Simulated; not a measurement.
CrWN2 under changes of volume

One of the cells (9.418 Å³/atom); the others are scaled copies at fixed shape and fractional positions:

```
W Cr N
1.0
     1.42846    0.82472    5.32955
    -1.42846    0.82472    5.32955
     0.00000   -1.64944    5.32955
W Cr N
1 1 2
Cartesian
  0.0000 0.0000 0.0258
  0.0000 0.0000 2.6846
  0.0000 0.0000 12.0336
  0.0000 0.0000 9.3222
```

The cell comes from a database or a generator and needn't be the stable form of this composition.

| Property | Result |
| --- | --- |
| Program | unnamed code |
| Functional | r2SCAN |
| Potentials or basis | built-in PAW |
| Cutoff | 500 eV (not typed: the program's choice for these potentials) |
| k mesh | 11 × 11 × 11 |
| Occupations | fermi-dirac, width 0.05 eV |
| Spin | collinear spin, ferromagnetic start |
| Starting moments | [0.0, 3.0, 0.0, 0.0] μB |

```tsv
volume (Å³/atom)	energy over the lowest point (meV/atom)	pressure (GPa)	moment (μB per cell)	largest force (eV/Å)
8.853	64.77	30.5	2.54	0.847
9.041	34.50	21.3	2.61	0.814
9.230	14.41	13.1	2.69	0.788
9.418	3.23	6.0	2.79	0.766
9.606	0.00	-0.4	2.90	0.743
9.795	?	?	?	?
9.983	13.93	-10.9	3.13	0.709
```

Q: What does the run at 9.795 Å³/atom give?

A: Energy over the lowest point 3.86 meV/atom; pressure -6.0 GPa; moment 3.01 μB per cell; largest force 0.721 eV/Å.

Worked out: A Birch-Murnaghan fit of order 3 (a polynomial in V^(-2/3)) to the other rows has its minimum at 9.59 Å³/atom with B0 = V·E''(V) = 307 GPa and B' = 5.2 at fixed shape and positions, which overstates the stiffness. It gives 3.87 meV/atom at 9.795 Å³/atom, against the run's 3.86, and -dE/dV = -6.0 GPa, against -6.0. A parabola through the other rows of the moment, of slope 0.633 μB per Å³/atom there, gives 3.01 μB, against the run's 3.01.

Energies are extrapolated to zero smearing.

Caveats: the magnetic or orbital state may not be the lowest; a cell with one magnetic atom can't hold antiferromagnetic order, which such compounds often take; the PAW data sets come from PBE, with cores solved anew for the run's functional, which leaves a small shift of forces and pressure.

Time and hardware: 7 timed runs behind this (r2SCAN single point; inputs of 4 atoms) took 58 to 70 s of wall time each (median 67 s), on 2 threads of AMD EPYC 7R43 (Zen 3). Launch command: `dft run input.yaml --threads 2 --pin off --max-ram 5632MiB --backend cpu --events-out ev --progress --plain --runs-dir out`. The hosts were shared with other jobs. The program was a development build.
